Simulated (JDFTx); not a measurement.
# Cr (Im-3m) in JDFTx: a series of runs, part 2 of 2

JDFTx 1.7.0 (patched build). Earlier steps stand in the parts before.

### Step 6. Equation of state, LDA, collinear spin, ferromagnetic start, 13.35 Å³/atom (volume scaled by 1.02)

Input file Cr.in:

```
lattice Body-Centered Cubic 5.6475627669
coords-type Lattice
ion Cr     0.0000000000     0.0000000000     0.0000000000 1

ion-species pseudo/Cr.upf
elec-cutoff 47
elec-ex-corr lda-PW
kpoint-folding 12 12 12
elec-smearing Fermi 0.0018374661
elec-n-bands 14
spintype z-spin
initial-magnetic-moments Cr 3
elec-initial-magnetization 3 no
electronic-SCF nIterations 100 energyDiffThreshold 1e-09
electronic-minimize nIterations 30 energyDiffThreshold 1e-7
forces-output-coords Cartesian

dump-name run.$VAR
dump End Ecomponents EigStats BandEigs Kpoints Forces Stress ElecDensity Dtot
```

Potentials or basis: PseudoDojo-SR-LDA-0.4.1-standard.

The run is started by

```bash
$ jdftx -c 1 -i Cr.in -o Cr.out
```

Results (log left out):

```yaml
Free_energy: -2353.0607 eV
Pressure: -40.3 GPa
Band_gap_on_the_k_mesh: none (metal or under the smearing width)
Net_moment: 0.00 μB per cell
Absolute_moment: 0.00 μB per cell
```

Caveat: the cell as given lies far from equilibrium; the starting moments collapsed, and a magnetic state may lie lower.

### Step 7. Equation of state, LDA, collinear spin, ferromagnetic start, 13.61 Å³/atom (volume scaled by 1.04)

Cr.in, as its differences from that of step 6:

```diff
@@ -1,2 +1,2 @@
-lattice Body-Centered Cubic 5.6475627669
+lattice Body-Centered Cubic 5.6842362801
 coords-type Lattice
```

The run is started by

```bash
$ jdftx -c 1 -i Cr.in -o Cr.out
```

It converged, with:

```yaml
Free_energy: -2352.9933 eV
Pressure: -42.3 GPa
Band_gap_on_the_k_mesh: none (metal or under the smearing width)
Net_moment: 0.00 μB per cell
Absolute_moment: 0.00 μB per cell
```

Caveat: the cell as given lies far from equilibrium; the starting moments collapsed, and a magnetic state may lie lower.

### Step 8. Equation of state, LDA, collinear spin, ferromagnetic start, 13.87 Å³/atom (volume scaled by 1.06)

Cr.in, as its differences from that of step 7:

```diff
@@ -1,2 +1,2 @@
-lattice Body-Centered Cubic 5.6842362801
+lattice Body-Centered Cubic 5.7204425826
 coords-type Lattice
```

The run is started by

```bash
$ jdftx -c 1 -i Cr.in -o Cr.out
```

Results (log left out):

```yaml
Free_energy: -2352.9229 eV
Pressure: -44.0 GPa
Band_gap_on_the_k_mesh: none (metal or under the smearing width)
Net_moment: 0.00 μB per cell
Absolute_moment: 0.00 μB per cell
```

Caveat: the cell as given lies far from equilibrium; the starting moments collapsed, and a magnetic state may lie lower.

### Step 9. Equation of state, PBEsol, collinear spin, ferromagnetic start, 12.30 Å³/atom (volume scaled by 0.94)

Cr.in, as its differences from that of step 8:

```diff
@@ -1,2 +1,5 @@
-lattice Body-Centered Cubic 5.7204425826
+lattice \
+   -2.7479382206     2.7479382206     2.7479382206 \
+    2.7479382206    -2.7479382206     2.7479382206 \
+    2.7479382206     2.7479382206    -2.7479382206
 coords-type Lattice
@@ -6,3 +9,3 @@
 elec-cutoff 47
-elec-ex-corr lda-PW
+elec-ex-corr gga-PBEsol
 kpoint-folding 12 12 12
@@ -18,2 +21,2 @@
 dump-name run.$VAR
-dump End Ecomponents EigStats BandEigs Kpoints Forces Stress ElecDensity Dtot
+dump End Ecomponents EigStats BandEigs Kpoints Forces Stress
```

Potentials or basis: PseudoDojo-SR-PBEsol-0.4.1-standard.

The run is started by

```bash
$ jdftx -c 1 -i Cr.in -o Cr.out
```

It converged, with:

* Free energy: -2350.2643 eV
* Pressure: -22.7 GPa
* Band gap on the k mesh: none (metal or under the smearing width)
* Net moment: 0.00 μB per cell
* Absolute moment: 0.00 μB per cell

Caveat: the starting moments collapsed, and a magnetic state may lie lower.

### Step 10. Equation of state, PBEsol, collinear spin, ferromagnetic start, 12.56 Å³/atom (volume scaled by 0.96)

Cr.in, as its differences from that of step 9:

```diff
@@ -1,5 +1,5 @@
 lattice \
-   -2.7479382206     2.7479382206     2.7479382206 \
-    2.7479382206    -2.7479382206     2.7479382206 \
-    2.7479382206     2.7479382206    -2.7479382206
+   -2.7672905358     2.7672905358     2.7672905358 \
+    2.7672905358    -2.7672905358     2.7672905358 \
+    2.7672905358     2.7672905358    -2.7672905358
 coords-type Lattice
@@ -21,2 +21,2 @@
 dump-name run.$VAR
-dump End Ecomponents EigStats BandEigs Kpoints Forces Stress
+dump End Ecomponents EigStats BandEigs Kpoints Forces Stress ElecDensity Dtot
```

The run is started by

```bash
$ jdftx -c 1 -i Cr.in -o Cr.out
```

It converged, with:

* Free energy: -2350.2244 eV
* Pressure: -26.3 GPa
* Band gap on the k mesh: none (metal or under the smearing width)
* Net moment: 0.00 μB per cell
* Absolute moment: 0.00 μB per cell

Caveat: the starting moments collapsed, and a magnetic state may lie lower.

### Step 11. Equation of state, PBEsol, collinear spin, ferromagnetic start, 12.82 Å³/atom (volume scaled by 0.98)

Cr.in, as its differences from that of step 10:

```diff
@@ -1,5 +1,5 @@
 lattice \
-   -2.7672905358     2.7672905358     2.7672905358 \
-    2.7672905358    -2.7672905358     2.7672905358 \
-    2.7672905358     2.7672905358    -2.7672905358
+   -2.7863759012     2.7863759012     2.7863759012 \
+    2.7863759012    -2.7863759012     2.7863759012 \
+    2.7863759012     2.7863759012    -2.7863759012
 coords-type Lattice
```

The run is started by

```bash
$ jdftx -c 1 -i Cr.in -o Cr.out
```

Results (log left out):

* Free energy: -2350.1788 eV
* Pressure: -29.5 GPa
* Band gap on the k mesh: none (metal or under the smearing width)
* Net moment: 0.00 μB per cell
* Absolute moment: 0.00 μB per cell

Caveat: the starting moments collapsed, and a magnetic state may lie lower.

### Step 12. Equation of state, PBEsol, collinear spin, ferromagnetic start, 13.08 Å³/atom

Cr.in, as its differences from that of step 11:

```diff
@@ -1,5 +1,5 @@
 lattice \
-   -2.7863759012     2.7863759012     2.7863759012 \
-    2.7863759012    -2.7863759012     2.7863759012 \
-    2.7863759012     2.7863759012    -2.7863759012
+   -2.8052033365     2.8052033365     2.8052033365 \
+    2.8052033365    -2.8052033365     2.8052033365 \
+    2.8052033365     2.8052033365    -2.8052033365
 coords-type Lattice
```

Potentials or basis: PseudoDojo-SR-PBEsol-0.4.1-standard.

The run is started by

```bash
$ jdftx -c 1 -i Cr.in -o Cr.out
```

Results (log left out):

```
Free energy            : -2350.1284 eV
Pressure               : -32.3 GPa
Band gap on the k mesh : none (metal or under the smearing width)
Net moment             : 0.00 μB per cell
Absolute moment        : 0.00 μB per cell
```

Caveat: the cell as given lies far from equilibrium; the starting moments collapsed, and a magnetic state may lie lower.

### Step 13. Equation of state, PBEsol, collinear spin, ferromagnetic start, 13.35 Å³/atom (volume scaled by 1.02)

Cr.in, as its differences from that of step 12:

```diff
@@ -1,5 +1,5 @@
 lattice \
-   -2.8052033365     2.8052033365     2.8052033365 \
-    2.8052033365    -2.8052033365     2.8052033365 \
-    2.8052033365     2.8052033365    -2.8052033365
+   -2.8237813835     2.8237813835     2.8237813835 \
+    2.8237813835    -2.8237813835     2.8237813835 \
+    2.8237813835     2.8237813835    -2.8237813835
 coords-type Lattice
```

The run is started by

```bash
$ jdftx -c 1 -i Cr.in -o Cr.out
```

The run converged. Its results:

```yaml
Free_energy: -2350.0737 eV
Pressure: -34.8 GPa
Band_gap_on_the_k_mesh: none (metal or under the smearing width)
Net_moment: 0.00 μB per cell
Absolute_moment: 0.00 μB per cell
```

Caveat: the cell as given lies far from equilibrium; the starting moments collapsed, and a magnetic state may lie lower.

### Step 14. Equation of state, PBEsol, collinear spin, ferromagnetic start, 13.61 Å³/atom (volume scaled by 1.04)

Cr.in, as its differences from that of step 13:

```diff
@@ -1,5 +1,5 @@
 lattice \
-   -2.8237813835     2.8237813835     2.8237813835 \
-    2.8237813835    -2.8237813835     2.8237813835 \
-    2.8237813835     2.8237813835    -2.8237813835
+   -2.8421181400     2.8421181400     2.8421181400 \
+    2.8421181400    -2.8421181400     2.8421181400 \
+    2.8421181400     2.8421181400    -2.8421181400
 coords-type Lattice
```

The run is started by

```bash
$ jdftx -c 1 -i Cr.in -o Cr.out
```

Results (log left out):

```yaml
Free_energy: -2350.0152 eV
Pressure: -36.9 GPa
Band_gap_on_the_k_mesh: none (metal or under the smearing width)
Net_moment: 0.00 μB per cell
Absolute_moment: 0.00 μB per cell
```

Caveat: the cell as given lies far from equilibrium; the starting moments collapsed, and a magnetic state may lie lower.

### Step 15. Equation of state, PBEsol, collinear spin, ferromagnetic start, 13.87 Å³/atom (volume scaled by 1.06)

Cr.in, as its differences from that of step 14:

```diff
@@ -1,5 +1,5 @@
 lattice \
-   -2.8421181400     2.8421181400     2.8421181400 \
-    2.8421181400    -2.8421181400     2.8421181400 \
-    2.8421181400     2.8421181400    -2.8421181400
+   -2.8602212913     2.8602212913     2.8602212913 \
+    2.8602212913    -2.8602212913     2.8602212913 \
+    2.8602212913     2.8602212913    -2.8602212913
 coords-type Lattice
```

Potentials or basis: PseudoDojo-SR-PBEsol-0.4.1-standard.

The run is started by

```bash
$ jdftx -c 1 -i Cr.in -o Cr.out
```

The run converged. Its results:

| Quantity | Value |
| --- | --- |
| Free energy | -2349.9534 eV |
| Pressure | -38.8 GPa |
| Band gap on the k mesh | none (metal or under the smearing width) |
| Net moment | 0.00 μB per cell |
| Absolute moment | 0.00 μB per cell |

Caveat: the cell as given lies far from equilibrium; the starting moments collapsed, and a magnetic state may lie lower.

### Step 16. Equation of state, PBEsol, collinear spin, ferromagnetic start

No new run: the results of the series are fitted here.

Results:

* Equilibrium volume: 11.15 Å³/atom (rough: see the caveat)
* Bulk modulus: 285 GPa (rough)

Energy against volume, from the lowest point:
```tsv
volume (Å³/atom)	energy (meV/atom)
12.299	0.00
12.561	39.96
12.823	85.47
13.084	135.88
13.346	190.60
13.608	249.11
13.870	310.93
```

Caveat: the minimum lies near or beyond the end of the volumes run.

### Step 17. For comparison

An earlier run on the cell as given: functional PBE; potentials or basis PseudoDojo-SR-PBE-0.5-standard; cutoff 1279 eV; density cutoff 5116 eV; k mesh 12 × 12 × 12; occupations fermi-dirac, width 0.05 eV; collinear spin, ferromagnetic start; starting moments [3.0] μB.

* Pressure: -24.8 GPa
* Band gap on the k mesh: none (metal or under the smearing width)
* Net moment: 0.00 μB per cell
* Absolute moment: 0.00 μB per cell
